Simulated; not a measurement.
Cell and atoms are relaxed with the symmetry kept. Start:

```
Ca Sb
1.0
     4.66973    0.00000   -0.07428
     0.00000    4.28953    0.00000
    -2.15632    0.00000    8.61740
Ca Sb
2 4
Direct
  0.39749 0.25000 0.29105
  0.60251 0.75000 0.70895
  0.76247 0.25000 0.01334
  0.23753 0.75000 0.98666
  0.05974 0.25000 0.62152
  0.94026 0.75000 0.37848
```

Level of theory: DFT LDA, scalar-relativistic, plane waves, PAW.

Plane waves to 420 eV, a k mesh through Γ of 8×8×4 on the computed 6-atom cell and Gaussian smearing (0.10 eV); no spin polarisation.

Q: What does it relax to?

A: The volume drops by 2.45 Å³/atom to 26.20 Å³/atom, and the energy falls by 31.1 meV/atom. Final structure:
```
CELL_PARAMETERS angstrom
4.52827 0.00000 -0.08446
0.00000 4.20382 0.00000
-2.11486 0.00000 8.29845
ATOMIC_POSITIONS crystal
Ca 0.39669 0.25000 0.29382
Ca 0.60331 0.75000 0.70618
Sb 0.75581 0.25000 0.01191
Sb 0.24419 0.75000 0.98809
Sb 0.06245 0.25000 0.62454
Sb 0.93755 0.75000 0.37546
```

Cost: 1 run of about 4.1 core-minutes, on Arm Neoverse V2 (shared hosts).